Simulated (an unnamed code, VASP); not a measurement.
## CaS: VASP beside the unnamed code

File INCAR:

```
PREC = Accurate ; ENCUT = 520
EDIFF = 1E-6 ; ISMEAR = 0
SIGMA = 0.05 ; LREAL = F
LASPH = T ; NELM = 100
ALGO = Normal ; ISIF = 2
LWAVE = F ; LCHARG = T
GGA = PS ; LELF = T
LVHAR = T ; NBANDS = 15
```

File KPOINTS:

```
regular mesh
0
Gamma
  8 8 8
```

Contents of POSCAR:

```
CaS
1.0
    0.0000000000      2.8430000000      2.8430000000
    2.8003550000      0.0000000000      2.8430000000
    2.8003550000      2.8430000000      0.0000000000
Ca S
1 1
Direct
    0.0000000000      0.0000000000      0.0000000000
    0.5000000000      0.5000000000      0.5000000000
```

Input for the unnamed code:

```yaml
crystal:
  lattice:
    - [0.0, 2.843, 2.843]
    - [2.800355, 0.0, 2.843]
    - [2.800355, 2.843, 0.0]
  atoms:
    - { symbol: Ca, position: [0.0, 0.0, 0.0] }
    - { symbol: S, position: [0.5, 0.5, 0.5] }
basis:
  ecutwfc: 420
kpoints:
  mp_grid: { grid: [8, 8, 8] }
hamiltonian:
  xc: pbesol
scf:
  occupations: { method: gaussian, width: 0.05 }
output:
  forces: true
  stress: true
  eigenvalues: true
```

Change from the starting cell: strain -0.0150 x Voigt [1, 0, 0, 0, 0, 0], atoms carried along.

Alike in both runs: task single point; functional PBEsol; k mesh 8 × 8 × 8; occupations gaussian, width 0.05 eV; no spin polarisation.

|  | VASP | unnamed code |
| --- | --- | --- |
| version | VASP 6.6.1 | unnamed code |
| potentials or method | VASP PAW PBE potentials, release 64 (Ca_sv, S) | scalar-relativistic, plane waves, PAW |
| plane-wave cutoff (eV) | 520 | 420 |
| valence electrons in the cell | 16 | 16 |

|  | VASP | unnamed code | unnamed code less VASP |
| --- | --- | --- | --- |
| gap on the k mesh at the Fermi level (eV) | 2.17 | 2.18 | +0.006 |
| least direct gap on the mesh (eV) | 3.00 | 3.00 | +0.005 |
| pressure (GPa) | -0.5 | -0.7 | -0.19 |
| largest component of the traceless stress (GPa) | 1.14 | 1.12 | -0.020 |

With one functional, cell and mesh, what is left measures potentials, basis and numerics.

Caveats: the PAW data sets were made with another functional, which shifts forces and pressure a little (VASP). A k mesh can miss the band edges.

Time and hardware:

- unnamed code: 3.7 s of wall time on 1 thread of an Arm Neoverse N1, started by `dft run input.yaml --threads 1 --pin off --max-ram 1228MiB --backend cpu --events-out ev --progress --plain --runs-dir out`.

Each time is that of a single run on a shared host, so it is rough. A time includes anything else that the run computed. The unnamed code was a development build. These times show the scale of the cost.
